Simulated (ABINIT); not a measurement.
Runs of ABINIT 10.8.3 (patched build) on ScF3. Symmetry: Pm-3m, No. 221, cubic system. Conventional cell: a = 4.012 Å, b = 4.012 Å, c = 4.012 Å, α = 90.00°, β = 90.00°, γ = 90.00°. Sc (site symmetry m-3m) is surrounded by 6 F at 2.01 Å. F (site symmetry 4/mmm) has 2 Sc at 2.01 Å as nearest neighbours. 

```tsv
task	level	potentials or basis	cell	cutoff (eV)	smearing	k points of the masses	bands of the masses	cell freedom (optcell)	optimiser (ionmov)	cutoff smearing ecutsm (Ha)	gap on the mesh (eV)	pressure (GPa)
single point	LDA	PseudoDojo NC SR LDA v0.4.1 standard	cell relaxed	980	fermi-dirac 0.05 eV	-	-	-	-	-	6.46	-
relaxation of cell and atoms	PBE	JTH PAW PBE v2.0	relaxed	626	fermi-dirac 0.05 eV	-	-	2	2	0.5	6.18	0.0
relaxation of cell and atoms	LDA	PseudoDojo NC SR LDA v0.4.1 standard	relaxed	980	fermi-dirac 0.05 eV	-	-	2	22	0.5	6.46	-
single point	PBEsol	PseudoDojo NC SR PBEsol v0.4.1 standard	as given	980	fermi-dirac 0.05 eV	-	-	-	-	-	(a)	-0.9
```

Alike in all rows: no spin polarisation; k mesh 5 × 5 × 5.

Task: Estimate the missing entries.

Result: (a) 6.37.

Caveats: an odd mesh through Γ misses points on the zone boundary, where band edges often lie; the atomic spheres overlap (some runs); the cutoff is short for stress, so the pressure is rough (some runs).

Wall times with 4 atoms in the input: LDA single point, 35 s; PBEsol single point, 37 s; PBE cell relaxation, 2.5 min; LDA cell relaxation, 4.2 min. They ran on one thread of Arm Neoverse V1 or Intel Xeon at 2.7 GHz. Launch command: `abinit run.abi > log 2>&1`. This isn't a like-for-like benchmark. The hosts were shared with other jobs.
